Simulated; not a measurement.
## Two runs on YTe

The cell is COD entry 9008769, as deposited and not checked against the literature; nothing was relaxed. The listed cell was then made from it by scaling, straining or moving an atom.

First run: DFT, PBE, PAW with the program's default frozen-core files, scalar-relativistic.

Command: `dft run input.yaml --threads 1 --pin off --max-ram 2048MiB --backend cpu --events-out ev --progress --plain --runs-dir out` The run took 21 s on 1 thread of Arm Neoverse V1, with other jobs on the host, peak memory 0.49 GiB.

```yaml
crystal:
  lattice:
    - [0.030475, 3.0627375, 3.0627375]
    - [3.0627375, 0.030475, 3.0627375]
    - [3.0627375, 3.0627375, 0.030475]
  atoms:
    - { symbol: "Y", position: [0.0, 0.0, 0.0] }
    - { symbol: Te, position: [0.5, 0.5, 0.5] }
kpoints:
  mp_grid: { grid: [12, 12, 12] }
scf:
  occupations: { method: fermi_dirac, width: 0.05 }
hamiltonian:
  xc: pbe
  pseudopotentials: { kind: paw }
output:
  forces: true
  stress: true
  eigenvalues: true
  efg: { contact_densities: true }
  write_density: true
  write_potential: true
  elf: true
  volumetric_format: npy
```

Result: converged; pressure 2.41 GPa; 6 SCF iterations.

Spin polarisation is left out, and whether a magnetic state lies lower isn't shown here.

No spin–orbit coupling, which matters for the heavy atoms here.

The input is then changed:

```diff
@@ -11,7 +11,9 @@
 scf:
   occupations: { method: fermi_dirac, width: 0.05 }
+  algorithm: direct_min
 hamiltonian:
   xc: pbe
   pseudopotentials: { kind: paw }
+  dispersion: d4
 output:
   forces: true
@@ -19,7 +21,3 @@
   eigenvalues: true
   efg: { contact_densities: true }
-  write_density: true
-  write_potential: true
-  elf: true
-  volumetric_format: npy
```

Question: Predict the outcome of the changed run.

Answer: It converged; pressure 0.06 GPa; 5 SCF iterations.
